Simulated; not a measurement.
## Relaxing GeH4

These are results of DFT PBE, scalar-relativistic, plane waves, PAW, not measurements. Cutoff 420 eV, Γ-centred k mesh, Gaussian smearing, no spin polarisation in the final step.

The start is a database structure of GeH4, space group C2/c (No. 15).

```xyz
10
Lattice="3.2605 -3.8021 0.0000 3.2605 3.8021 0.0000 -0.2757 0.0000 4.7275" Properties=species:S:1:pos:R:3 pbc="T T T"
Ge    3.0537   -0.8695    3.5456
Ge    3.1916    0.8695    1.1819
H     2.9272   -3.0979    1.4456
H     3.4560   -3.0979    0.9181
H     3.3181    3.0979    3.2818
H     2.7893    3.0979    3.8094
H     4.0817   -0.3500    1.9115
H     2.3015   -0.3500    0.4523
H     2.1636    0.3500    2.8160
H     3.9438    0.3500    4.2752
```

Steps on the 6×6×6 mesh (10 atoms). 10 of 35 steps are shown, and the free energy counts from the last. Trial steps that were taken back and renewals of the plane-wave basis can be among the rows.

```
step  ΔF (meV/atom) V (Å³/atom) P (GPa) largest force component (eV/Å)
   1           23.7        11.72     1.59                           0.129
   4           16.3        14.90    -0.77                           0.828
   7           12.2        14.36     0.03                           0.173
  13           16.1        14.46    -0.77                           0.959
  16            6.3        14.61     0.30                           0.046
  20            5.4        17.08     0.12                           0.110
  23            1.5        17.13     0.06                           0.013
  26            1.8        18.82     0.02                           0.006
  29            2.0        19.12    -0.01                           0.010
  35            0.0        19.32     0.01                           0.008
```

A final relaxation ran on a 4×4×6 mesh. The relaxed crystal, C2/c (No. 15):

Space group C2/c (No. 15). a = 7.973 Å, b = 10.338 Å, c = 4.697 Å, α = 90.00°, β = 93.77°, γ = 90.00°
```json
{"atom": "Ge", "site": "4e", "symmetry": "2", "x": "0.5000", "y": "0.9133", "z": "0.7500"}
{"atom": "H", "site": "8f", "symmetry": "1", "x": "0.5041", "y": "0.6096", "z": "0.3301"}
{"atom": "H", "site": "8f", "symmetry": "1", "x": "0.6189", "y": "0.9691", "z": "0.4056"}
```

```json
{"Volume per atom": "19.3 Å³", "Density": "1.3 g/cm³", "Energy over the elements": "0.225 eV/atom", "Gap on the 4×4×6 mesh": "1.93 eV"}
```

Formation energies are uncorrected and refer to the elements' standard structures at the same level (H₂ as a molecule).

The final run used a 4×4×6 mesh on its 10-atom cell and 0.02 eV smearing. Weakly bound directions are ill-defined at this level, which has no dispersion term.

A structure relaxed within its symmetry needn't be a true minimum.

Cost: 3 runs of about 9.8 core-minutes in all, on Arm Neoverse V1 (shared hosts).